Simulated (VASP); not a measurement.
MgF2: single point with PBEsol

The system is MgF2.

```
Mg F
1.0
     4.93687    0.00000    0.00000
     0.00000    4.93687    0.00000
     0.00000    0.00000    4.93687
Mg F
4 8
Direct
  0.00000 0.50000 0.50000
  0.50000 0.50000 0.00000
  0.50000 0.00000 0.50000
  0.00000 0.00000 0.00000
  0.34040 0.15960 0.84040
  0.15960 0.84040 0.34040
  0.84040 0.34040 0.15960
  0.65960 0.65960 0.65960
  0.34040 0.34040 0.34040
  0.15960 0.65960 0.84040
  0.84040 0.15960 0.65960
  0.65960 0.84040 0.15960
```

The cell comes from a database or a generator and needn't be the stable form of this composition.

```
Program                : VASP 6.6.1
Task                   : single point
Functional             : PBEsol
Potentials or basis    : VASP PAW PBE potentials, release 64 (Mg, F_h)
Cutoff                 : 900 eV
k mesh                 : 4 × 4 × 4
Occupations            : gaussian, width 0.02 eV
Spin                   : no spin polarisation
Further INCAR settings : ALGO = Normal; EDIFF = 1e-06
```

The pressure is -0.6 GPa. The band gap on the k mesh is 6.87 eV, direct.

Levels at points of the mesh, in eV from the valence-band top:
| k point | band 29 | band 30 | band 31 | band 32 | band 33 | band 34 | band 35 | band 36 |
| --- | --- | --- | --- | --- | --- | --- | --- | --- |
| (0.00, 0.00, 0.00) | -0.30 | 0.00 | 0.00 | 0.00 | 6.87 | 12.55 | 12.55 | 12.55 |
| (0.50, 0.00, 0.00) | -0.30 | -0.30 | -0.07 | -0.07 | 9.17 | 9.17 | 12.92 | 12.92 |
| (0.50, 0.50, 0.00) | -0.28 | -0.28 | -0.28 | -0.28 | 10.74 | 10.74 | 10.74 | 10.74 |
| (0.50, 0.50, 0.50) | -0.51 | -0.51 | -0.51 | -0.51 | 11.86 | 11.86 | 11.86 | 11.87 |

It took 80 s on 1 thread of Intel(R) Xeon(R) Platinum 8488C (Sapphire Rapids) (shared host), peak memory 0.36 GiB.

Caveat: the cutoff is under 1.25 times the usual one of these potentials, so pressure, stress and relaxed cells hold a basis-set (Pulay) error; the PAW data sets were made with another functional, which shifts forces and pressure a little.
